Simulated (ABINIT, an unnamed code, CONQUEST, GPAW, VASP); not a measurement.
**SiO2: band gap by level of theory**

```yaml
crystal:
  lattice:
    - [4.23317, 0.00000, 0.00000]
    - [0.00000, 4.23317, 0.00000]
    - [0.00000, 0.00000, 2.69349]
  atoms:
    - { symbol: Si, position: [0.00000, 0.00000, 0.00000] }
    - { symbol: Si, position: [0.50000, 0.50000, 0.50000] }
    - { symbol: O, position: [0.80684, 0.19316, 0.50000] }
    - { symbol: O, position: [0.30684, 0.30684, 0.00000] }
    - { symbol: O, position: [0.19316, 0.80684, 0.50000] }
    - { symbol: O, position: [0.69316, 0.69316, 0.00000] }
```

The cell comes from a database or a generator and needn't be the stable form of this composition.

```csv
rung,level,program and potentials,cutoff (eV),k mesh,task,band gap (eV),notes
LDA,LDA,"ABINIT, JTH PAW LDA v2.0",626,6 × 6 × 10,band structure,4.95,-
LDA,LDA,"GPAW, the program's PAW data sets (release 1.2.1) made for this functional",800,5 × 5 × 8,band structure,5.04,-
LDA,LDA,"VASP, LDA PAW files O, Si, 520 eV",520,6 × 6 × 10,band structure,5.01,-
GGA,PBE,"ABINIT, JTH PAW PBE v2.0",626,6 × 6 × 10,band structure,4.99,-
GGA,PBE,"unnamed code, unnamed-code PAW (earlier soft set)",420,6 × 6 × 10,single point,5.04,-
GGA,PBE,"CONQUEST, PseudoDojo NC PBE, DZP, grid cutoff 150 Ha",-,10 × 6 × 6,single point,4.95,atomic basis
GGA,PBE,"GPAW, GPAW PAW data sets (gpaw-data 1.2.1)",800,6 × 6 × 10,single point,5.07,-
GGA,PBE,"VASP, PBE PAW files O, Si, 520 eV",520,6 × 6 × 10,single point,5.02,-
meta-GGA,r2SCAN,"VASP, PBE PAW files O, Si, 520 eV",520,6 × 6 × 10,band structure,5.96,potentials made for PBE
model potential,TB-mBJ,"VASP, PBE PAW files O, Si, 520 eV",520,6 × 6 × 10,band structure,6.49,potentials made for PBE
G0W0,G0W0 on PBE,"VASP, PBE PAW files O_GW, Si_GW, 500 eV",500,4 × 4 × 6,G0W0 quasiparticle levels,7.78,"bands, basis or mesh of the many-body step not converged; response cutoff 200 eV, bands 326"
evGW0,evGW0 (4 iterations) on PBE,"VASP, PBE PAW files O_GW, Si_GW, 500 eV",500,4 × 4 × 6,evGW0 quasiparticle levels,8.21,"bands, basis or mesh of the many-body step not converged; response cutoff 200 eV, bands 326"
```

All rows: no spin polarisation. Gaps are the least found on the k mesh or the band path, and a mesh can miss the band edges. Meshes differ between rows, which moves values too. All levels ran on this one cell, unrelaxed unless noted. Meshes are those of the run's cell of 6 atoms unless a note names another. Runs on faulty files, with rough fits or with known faults for this quantity aren't shown. No row holds spin-orbit coupling.

By rung: LDA 4.95 to 5.04; GGA 4.99 to 5.07; meta-GGA 5.96; model potential 6.49; GGA in atomic bases 4.95; G0W0 on coarse settings 7.78; evGW0 on coarse settings 8.21 (eV).

In this rutile-type SiO2, the stishovite structure, LDA and PBE give practically the same gap: their ranges overlap, and the shift between them within any one program is smaller than the scatter between programs. Gradient corrections at fixed geometry therefore do little here. The gap separates mainly O 2p valence states from a dispersive conduction-band edge of Si–O antibonding s character, and its large size reflects the strong electronegativity difference.

The semilocal Kohn–Sham gaps fall well short of the known wide quasiparticle gap, as expected when the derivative discontinuity is missing. r2SCAN recovers part of it through its orbital dependence, and TB-mBJ opens the gap further to 6.49 eV. The GW values lie higher still, which fits the weak screening of a wide-gap oxide, and the rise from G0W0 to evGW0 probably reflects the larger energy denominators in the updated Green's function. The size of that rise remains provisional. An optical onset can't be read directly from these gaps, since electron–hole attraction would shift it.

Timing: PBE single point in the unnamed code, 2.7 s on one thread. Each time covers all that its run computed. The hosts were shared, so the times are rough. The unnamed code was a development build.
